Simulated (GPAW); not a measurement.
# MoP (P-6m2) in GPAW: settings compared, part 2 of 2

GPAW 26.7.0.

## (4) Band structure, optB88-vdW, spin-orbit coupling, no magnetisation

The input, run.py:

```python
import numpy as np
from ase.dft.bandgap import bandgap
from ase.io import read, write
from gpaw import GPAW, PW
from gpaw.spinorbit import soc_eigenstates

atoms = read('MoP.xyz')

calc = GPAW(mode=PW(600),
            xc={'name': 'optB88-vdW', 'backend': 'libvdwxc'},
            kpts={'size': (7, 7, 6), 'gamma': True},
            occupations={'name': 'fermi-dirac', 'width': 0.05},
            nbands=20,
            convergence={'density': 1e-05, 'energy': 1e-05},
            maxiter=150,
            legacy_gpaw=True,
            txt='gpaw.txt')
atoms.calc = calc
energy = atoms.get_potential_energy()
forces = atoms.get_forces()
calc.write('gs.gpw')
write('result.traj', atoms)
print(f'Energy: {energy:.6f} eV')
print('Forces (eV/A):')
print(forces.round(4))
print('Fermi level:', round(calc.get_fermi_level(), 4), 'eV')
print(f'Gap: {bandgap(calc)[0]:.4f} eV, direct: {bandgap(calc, direct=True)[0]:.4f} eV')

path = atoms.cell.bandpath('GMKGALHA,LM,KH', npoints=60, eps=1e-4)
bs_calc = calc.fixed_density(kpts=path, symmetry='off', nbands=30,
                             convergence={'bands': 'CBM+6.0', 'eigenstates': 1e-6}, txt='bands.txt')
bs = bs_calc.band_structure()
bs.write('bs.json')
print(f'Gap on the path: {bandgap(bs_calc)[0]:.4f} eV')

soc = soc_eigenstates(bs_calc, theta=54.7, phi=45)
np.savetxt('soc_bands.dat', soc.eigenvalues(), fmt='%.4f')
mesh = soc_eigenstates('gs.gpw', theta=54.7, phi=45)
np.savetxt('soc_mesh.dat', mesh.eigenvalues(), fmt='%.4f')
print('Fermi level with spin-orbit coupling:', round(mesh.fermi_level, 4), 'eV')
```

The input, MoP.xyz:

```xyz
2
Lattice="3.2230000000 0.0000000000 0.0000000000 -1.6115000000 2.7911998764 0.0000000000 0.0000000000 0.0000000000 3.1910000000" Properties=species:S:1:pos:R:3 pbc="T T T"
Mo     0.0000000000      0.0000000000      0.0000000000
P     -0.0000000002      1.8607999177      1.5955000000
```

Potentials or basis: GPAW PAW data sets (gpaw-data 1.2.1), pw.

Command:

```sh
$ OMP_NUM_THREADS=1 python run.py
```

gpaw.txt:

```text
___ ___ ___ _ _ _
 |   |   |_  | | | |
 | | | | | . | | | |
 |__ |  _|___|_____|  26.7.0
 |___|_|

Input parameters:
  convergence: {density: 1e-05,
                energy: 1e-05}
  kpts: {gamma: True,
         size: (7, 7, 6)}
  maxiter: 150
  mode: {ecut: 600.0,
         name: pw}
  nbands: 20
  occupations: {name: fermi-dirac,
                width: 0.05}
  xc: {backend: libvdwxc,
       name: optB88-vdW}

System changes: positions, numbers, cell, pbc, initial_charges, initial_magmoms

Initialize ...

species:
  Mo:
    name:    Molybdenum
    Z:       42.0
    valence: 14
    core:    28
    charge:  0.0  # [|e|]
    compensation charges:
      type: gauss
      rc: 0.38  # [Å]
      lmax: 2
    cutoffs:
      filter: 2.16  # [Å]
      core: 1.42  # [Å]
    projectors
    | kind |    occ | energy [eV] | rcut [Å] |
    |------|--------|-------------|----------|
    |   4s |  2.000 |     -64.307 |    1.238 |
    |   5s |  1.000 |      -4.084 |    1.238 |
    |   4p |  6.000 |     -38.491 |    1.296 |
    |   5p |  0.000 |      -1.044 |    1.296 |
    |   4d |  5.000 |      -3.754 |    1.296 |
    |    d |        |      23.458 |    1.296 |

    Using partial waves for Mo as LCAO basis

  P:
    name:    Phosphorus
    Z:       15.0
    valence: 5
    core:    10
    charge:  0.0  # [|e|]
    compensation charges:
      type: gauss
      rc: 0.30  # [Å]
      lmax: 2
    cutoffs:
      filter: 1.69  # [Å]
      core: 1.81  # [Å]
    projectors
    | kind |    occ | energy [eV] | rcut [Å] |
    |------|--------|-------------|----------|
    |   3s |  2.000 |     -13.968 |    0.953 |
    |   3p |  3.000 |      -5.506 |    0.953 |
    |    s |        |      13.244 |    0.953 |
    |    p |        |      21.705 |    0.953 |
    |    d |        |       0.000 |    0.953 |

    Using partial waves for P as LCAO basis

Reference energy: -119436.986290  # eV

Spin-paired calculation

Convergence criteria:
 Maximum [total energy] change in last 3 cyles: 1e-05 eV / valence electron
 Maximum integral of absolute [dens]ity change: 1e-05 electrons / valence electron
 Maximum integral of absolute [eigenst]ate change: 4e-08 eV^2 / valence electron
 Maximum number of scf [iter]ations: 150
 (Square brackets indicate name in SCF output, whereas a 'c' in
 the SCF output indicates the quantity has converged.)

Symmetries present (total): 12

  ( 1  1  0)  ( 1  1  0)  ( 1  0  0)  ( 1  0  0)  ( 0  1  0)  ( 0  1  0)
  ( 0 -1  0)  ( 0 -1  0)  ( 0  1  0)  ( 0  1  0)  (-1 -1  0)  (-1 -1  0)
  ( 0  0  1)  ( 0  0 -1)  ( 0  0  1)  ( 0  0 -1)  ( 0  0  1)  ( 0  0 -1)

  ( 0 -1  0)  ( 0 -1  0)  (-1  0  0)  (-1  0  0)  (-1 -1  0)  (-1 -1  0)
  (-1  0  0)  (-1  0  0)  ( 1  1  0)  ( 1  1  0)  ( 1  0  0)  ( 1  0  0)
  ( 0  0  1)  ( 0  0 -1)  ( 0  0  1)  ( 0  0 -1)  ( 0  0  1)  ( 0  0 -1)

294 k-points: 7 x 7 x 6 Monkhorst-Pack grid + [0.000000,0.000000,1/12]
32 k-points in the irreducible part of the Brillouin zone
       k-points in crystal coordinates                weights
   0:     0.00000000    0.00000000    0.00000000          1/294
   1:     0.00000000    0.00000000    0.16666667          2/294
   2:     0.00000000    0.00000000    0.33333333          2/294
   3:     0.00000000    0.00000000    0.50000000          1/294
   4:     0.14285714    0.00000000    0.00000000          6/294
   5:     0.14285714    0.00000000    0.16666667         12/294
   6:     0.14285714    0.00000000    0.33333333         12/294
   7:     0.14285714    0.00000000    0.50000000          6/294
   8:     0.28571429   -0.14285714    0.00000000          6/294
   9:     0.28571429   -0.14285714    0.16666667         12/294
          ...
  31:     0.42857143    0.42857143    0.50000000          6/294

Wave functions: Plane wave expansion
  Cutoff energy: 600.000 eV
  Number of coefficients (min, max): 936, 972
  Pulay-stress correction: 0.000000 eV/Ang^3 (de/decut=0.000000)
  Using FFTW library
  ScaLapack parameters: grid=1x1, blocksize=None
  Wavefunction extrapolation:
    Improved wavefunction reuse through dual PAW basis

Occupation numbers: Fermi-Dirac:
  width: 0.0500  # eV

Eigensolver
   Davidson(niter=2)

Densities:
  Coarse grid: 20*20*20 grid
  Fine grid: 40*40*40 grid
  Total Charge: 0.000000

Density mixing:
  Method: separate
  Backend: msr1
  Linear mixing parameter: 0.05
  old densities: 10
  Width of damping distribution: 1.1
  Damping of long wavelength oscillations: 20

Hamiltonian:
  XC and Coulomb potentials evaluated on a 40*40*40 grid
  Using the optB88 Exchange-Correlation functional
  External potential:
    NoExternalPotential

XC parameters: optB88 with libvdwxc
  Mode: serial
  Semilocal: GGA_X_OPTB88_VDW+LDA_C_PW with 2 nearest neighbor stencil
  Corresponding non-local functional: vdW-DF
  Local blocksize: 40 x 40 x 40
  PAW datasets: PBE

Number of atoms: 2
Number of atomic orbitals: 17
Number of bands in calculation: 20
Number of valence electrons: 19
Bands to converge: occupied

... initialized

Initializing position-dependent things.

Density initialized from atomic densities
Creating initial wave functions:
  17 bands from LCAO basis set
  3 bands from random numbers

         P

       Mo

Atomic positions and initial magnetic moments

Positions:
   0 Mo     0.000000    0.000000    0.000000    ( 0.0000,  0.0000,  0.0000)
   1 P     -0.000000    1.860800    1.595500    ( 0.0000,  0.0000,  0.0000)

Unit cell:
           periodic     x           y           z      points  spacing
  1. axis:    yes    3.223000    0.000000    0.000000    20     0.1396
  2. axis:    yes   -1.611500    2.791200    0.000000    20     0.1396
  3. axis:    yes    0.000000    0.000000    3.191000    20     0.1595

  Lengths:   3.223000   3.223000   3.191000
  Angles:   90.000000  90.000000 120.000000

Effective grid spacing dv^(1/3) = 0.1531

iter:   1   -56.686058
iter:   2   -56.431960   -0.86  -1.15
iter:   3   -55.754017   -1.17  -1.21
iter:   4   -55.710892   -2.66  -1.63
iter:   5   -55.717213   -2.49  -1.75
iter:   6   -55.714558   -3.93  -2.59
iter:   7   -55.714529   -4.97  -2.92
iter:   8   -55.714521c  -6.30  -3.66
iter:   9   -55.714522c  -6.77  -3.87
iter:  10   -55.714521c  -7.95c -4.82
iter:  11   -55.714522c  -8.84c -5.34c

Converged after 11 iterations.

Dipole moment: (-1.796552, 1.037240, 0.000000) |e|*Ang

Energy contributions relative to reference atoms: (reference = -119436.986290)

Kinetic:         +7.438362
Potential:       -9.829850
External:        +0.000000
XC:             -52.904853
Entropy (-ST):   -0.008969
Local:           -0.413696
SIC:             +0.000000
--------------------------
Free energy:    -55.719006
Extrapolated:   -55.714522

Non-local optB88 correlation energy: 0.600681
Semilocal GGA_X_OPTB88_VDW+LDA_C_PW energy: -132.070433
(Not including atomic contributions)
Showing only first 2 kpts
 Kpt  Band  Eigenvalues  Occupancy
  0     7      9.10664    2.00000
  0     8     11.65261    1.99999
  0     9     12.61409    0.00251
  0    10     12.61409    0.00251

  1     7      9.30250    2.00000
  1     8     11.66889    1.99999
  1     9     11.74906    1.99995
  1    10     11.74907    1.99995

Fermi level: 12.28018

No gap
No difference between direct/indirect transitions

Forces in eV/Ang:
  0 Mo    0.00000    0.00000    0.00000
  1 P     0.00000   -0.00000    0.00000

Writing to gs.gpw (mode='')
```

What came out:

```yaml
Free_energy: -55.7190 eV
Band_gap_along_the_path: none (metal or under the smearing width)
```

Levels at the corners of the path, in eV from the Fermi level:
```tsv
point	band 14	band 15	band 16	band 17	band 18	band 19	band 20	band 21	band 22	band 23
Γ	-3.21	-3.14	-3.14	-0.63	-0.63	0.28	0.28	0.38	0.38	4.15
M	-3.82	-3.52	-3.52	-1.19	-1.19	-0.35	-0.35	1.75	1.75	2.39
K	-5.00	-3.67	-3.63	-1.45	-1.37	-0.10	0.06	0.76	0.77	0.82
Γ	-3.21	-3.14	-3.14	-0.63	-0.63	0.28	0.28	0.38	0.38	4.15
A	-2.66	-2.59	-2.59	-1.62	-1.62	-1.48	-1.48	1.35	1.35	2.98
L	-5.13	-4.30	-4.30	-0.87	-0.87	1.46	1.46	1.84	1.84	3.64
H	-5.46	-3.13	-3.10	-1.20	-1.14	1.55	1.56	3.25	3.35	4.14
A	-2.66	-2.59	-2.59	-1.62	-1.62	-1.48	-1.48	1.35	1.35	2.98
L	-5.13	-4.30	-4.30	-0.87	-0.87	1.46	1.46	1.84	1.84	3.64
M	-3.82	-3.52	-3.52	-1.19	-1.19	-0.35	-0.35	1.75	1.75	2.39
K	-5.00	-3.67	-3.63	-1.45	-1.37	-0.10	0.06	0.76	0.77	0.82
H	-5.46	-3.13	-3.10	-1.20	-1.14	1.55	1.56	3.25	3.35	4.14
```

Caveat: spin-orbit coupling was added after a scalar SCF, so levels and gaps hold it while energy, forces, pressure and moments don't; this program's spin-orbit splittings come out too wide for heavy elements; the PAW data sets were made with another functional, which shifts forces and pressure a little.
